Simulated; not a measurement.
⁷⁵As NMR of the central transition in As₂O₅

Cell: a Materials Project structure (computed, not necessarily an observed phase), taken as it stands.

Space group P4_32_12 (No. 96); a = 8.6184, c = 4.6339 Å.

| site | Wyckoff | site symmetry | x | y | z |
| --- | --- | --- | --- | --- | --- |
| As1 | 4a | ..2 | 0.5979 | 0.5979 | 0.5000 |
| As2 | 4a | ..2 | 0.2159 | 0.2159 | 0.5000 |
| O9 | 8b | 1 | 0.7553 | 0.9764 | 0.0740 |
| O11 | 8b | 1 | 0.3450 | 0.2356 | 0.2296 |
| O12 | 4a | ..2 | 0.4441 | 0.5559 | 0.7500 |

One atom of each set is listed.

Level of theory: DFT, r2SCAN, plane waves and PAW, scalar-relativistic, 500 eV cutoff, Γ-centred 3×3×5 k-points, Fermi–Dirac smearing 0.02 eV.

⁷⁵As has I = 3/2 and Q = 311.0 mb (Pyykkö 2018); at 35.2 T its Larmor frequency is ν₀ = 257.5 MHz. Only the quadrupole interaction is simulated: positions count from each site's isotropic chemical shift, and shift anisotropy, dipolar and J coupling are left out.

**Question.** What does the ⁷⁵As spectrum (static powder) show for each site?

**Answer.** 

| site | first shell | C_Q (MHz) | η | P_Q (MHz) | δ_QIS (ppm) | breadth (kHz) |
| --- | --- | --- | --- | --- | --- | --- |
| As1 | 6 O at 1.80–1.85 Å | 15.2 | 0.73 | 16.5 | -103 | 195 |
| As2 | 4 O at 1.68–1.71 Å | 35.4 | 0.46 | 36.6 | -504 | 890 |

δ_QIS = −(ν_Q²/30ν₀²)[I(I+1) − 3/4](1 + η²/3) × 10⁶ ppm with ν_Q = 3|C_Q|/[2I(2I−1)]; it falls as 1/B₀² in ppm, and the breadth as 1/B₀ in kHz.

The largest force is 0.3 eV/Å, so the atoms aren't at the calculated equilibrium and relaxing them would move these values.

Hardware: 1 thread of Intel Xeon 6975P-C (Granite Rapids) (x86_64; 48 cores open to the job, memory cap 2.5 GiB, no GPU), a shared host with a load of 0.5 a core. Wall time 72 s, CPU time 72 s, peak memory 1.4 GiB.
